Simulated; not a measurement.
TiS2:

```
Ti S
1.0
     3.41200    0.00000    0.00000
    -1.70600    2.95488    0.00000
     0.00000    0.00000    5.69500
Ti S
1 2
Cartesian
  0.0000 0.0000 0.0000
  1.7060 0.9850 4.2713
  0.0000 1.9699 1.4238
```

| Item | Value |
| --- | --- |
| Program | unnamed code |
| Task | relaxation of cell and atoms |
| Functional | revPBE |
| Dispersion | D4 |
| Potentials or basis | built-in PAW |
| Cutoff | 420 eV (not typed: the program's choice for these potentials) |
| k mesh | 9 × 9 × 5 |
| Occupations | fermi-dirac, width 0.05 eV |
| Spin | no spin polarisation |

At the start: volume 19.14 Å³/atom.

How do energy, volume and symmetry change on relaxing?

It ends after 6 steps and the volume is 17.91 Å³/atom (-6.4 %); space group P-3m1 (No. 164, to 0.05 Å).

The path:
| step | energy change (eV) | largest force (eV/Å) | volume (Å³) |
| --- | --- | --- | --- |
| 1 | 0.0000 | 0.1156 | 57.42 |
| 2 | -0.0191 | 0.2767 | 52.69 |
| 3 | -0.0279 | 0.0730 | 54.06 |
| 4 | -0.0290 | 0.0030 | 53.80 |
| 5 | -0.0291 | 0.0017 | 53.72 |
| 6 | -0.0287 | 0.0016 | 53.72 |

Final structure:
```
CELL_PARAMETERS angstrom
3.36163 0.00000 0.00000
-1.68082 2.91126 0.00000
0.00000 0.00000 5.48872
ATOMIC_POSITIONS crystal
Ti 0.00000 0.00000 0.00000
S 0.66667 0.33333 0.74005
S 0.33333 0.66667 0.25995
```

Caveat: the plane-wave basis is chosen anew once the cell has moved, so the energies of steps on either side of that aren't comparable; the PAW data sets come from PBE, with cores solved anew for the run's functional, which leaves a small shift of forces and pressure.

Time and hardware: the revPBE+D4 cell relaxation behind this (3 atoms in its input) needed 5.6 s (wall time) on 2 threads of Intel Xeon Platinum 8488C (Sapphire Rapids), with a peak memory of 0.44 GiB. Launch command: `dft run input.yaml --threads 2 --pin off --max-ram 5632MiB --backend cpu --events-out ev --progress --plain --runs-dir out`. The host was shared with other jobs. The program was a development build.
